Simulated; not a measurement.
LuSe2 under changes of volume

One of the cells (21.724 Å³/atom); the others are scaled copies at fixed shape and fractional positions:

```
CELL_PARAMETERS angstrom
4.00560 0.00000 0.00000
0.00000 4.00560 0.00000
0.00000 0.00000 8.12390
ATOMIC_POSITIONS crystal
Lu 0.50000 0.00000 0.27288
Lu 0.00000 0.50000 0.72712
Se 0.50000 0.50000 0.00000
Se 0.00000 0.00000 0.00000
Se 0.50000 0.00000 0.62905
Se 0.00000 0.50000 0.37095
```

The cell comes from a database or a generator and needn't be the stable form of this composition.

| Item | Value |
| --- | --- |
| Program | unnamed code |
| Functional | PBE |
| Potentials or basis | built-in PAW |
| Cutoff | 420 eV (not typed: the program's choice for these potentials) |
| k mesh | 7 × 7 × 4 |
| Occupations | fermi-dirac, width 0.05 eV |
| Spin | no spin polarisation |

```csv
volume (Å³/atom),energy over the lowest point (meV/atom),pressure (GPa),largest force (eV/Å)
20.421,38.85,7.7,0.041
20.856,21.20,5.5,0.050
21.290,9.22,3.5,0.053
21.724,2.31,1.7,0.056
22.159,0.00,0.1,0.062
22.593,1.87,-1.4,0.068
23.028,?,?,?
```

Q: What does the run at 23.028 Å³/atom give?

A: Energy over the lowest point 7.51 meV/atom; pressure -2.7 GPa; largest force 0.072 eV/Å.

Worked out: A Birch-Murnaghan fit of order 3 (a polynomial in V^(-2/3)) to the other rows has its minimum at 22.17 Å³/atom with B0 = V·E''(V) = 78 GPa and B' = 4.0 at fixed shape and positions, which overstates the stiffness. It gives 7.53 meV/atom at 23.028 Å³/atom, against the run's 7.51, and -dE/dV = -2.7 GPa, against -2.7.

Energies are extrapolated to zero smearing.

Cost: 7 timed runs behind this (PBE single point; inputs of 6 atoms) took 7.9 to 11 s of wall time each (median 10 s), on 2 threads of Arm Neoverse V2. Launch command: `dft run input.yaml --threads 2 --pin off --max-ram 5120MiB --backend cpu --events-out ev --progress --plain --runs-dir out`. The hosts were shared, and the program was a development build.
